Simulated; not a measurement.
## Polymorphs of K₂TeBr₆

Theory: DFT PBEsol, scalar-relativistic, plane waves, PAW. Settings: cutoff 420 eV, Γ-centred meshes no coarser than 0.19 Å⁻¹ for metals and 0.3 Å⁻¹ for insulators (2π included), Gaussian smearing.

Temperature and zero-point effects are left out. Larger cells and other orderings weren't all tried, so the list isn't exhaustive. Spin–orbit coupling is left out. No run is spin-polarised.

```tsv
#	started from	space group	atoms	V (Å³/atom)	ΔE (meV/atom)	gap on mesh (eV)
1	database cell	Fm-3m (No. 225)	9	33.3	0	1.76
2	sites of a reported Sc6FeSb2 cell	P-62m (No. 189)	9	28.5	162	0.86
```

The lowest structure: Space group Fm-3m (No. 225), cubic, a = 10.625 Å. K has 12 Br at 3.76 Å; Te has 6 Br at 2.70 Å; around Br lie 1 Te at 2.70 Å. Its energy against the elements is -1.008 eV/atom. Energies over the elements count from the lowest elemental structures computed at the same level, with no empirical corrections.

Space group Fm-3m (No. 225). a = 10.625 Å, b = 10.625 Å, c = 10.625 Å, α = 90.00°, β = 90.00°, γ = 90.00°
```csv
atom,site,symmetry,x,y,z
K,8c,-43m,0.2500,0.2500,0.7500
Te,4a,m-3m,0.0000,0.0000,0.0000
Br,24e,4m.m,0.5000,0.0000,0.7538
```

The second: Space group P-62m (No. 189), hexagonal, a = 8.258 Å, c = 4.342 Å. K is coordinated by 9 Br at 3.23–3.39 Å; around Te lie 9 Br at 2.92–3.08 Å; Br on Wyckoff site f (3 atoms of the primitive cell) is coordinated by 2 Te at 2.92 Å, 2 K at 3.23 Å and 6 Br at 3.37–3.47 Å (next Br at 3.89 Å); around Br on Wyckoff site g (3 atoms of the primitive cell) lie 1 Te at 3.08 Å, 4 K at 3.39 Å and 4 Br at 3.47 Å (next Br at 3.89 Å).

(1) At what pressure would number 2, the only denser structure, take over if both were incompressible?

Answers

(1) ΔE/ΔV is 162 meV/atom over 33.32 − 28.49 Å³/atom, about 5.4 GPa. This crude estimate ignores compression.

Run times: 9 of the runs behind this took 3.1 s to 3 min of wall time each (median 50 s), on 1 to 4 threads of various Arm Neoverse and Intel Xeon processors (where recorded). Launch command of the longest: `dft run input.yaml --threads 1 --pin off --max-ram 2560MiB --backend cpu --events-out ev --progress --plain --runs-dir out`. Some hosts were shared, and the program was a development build.
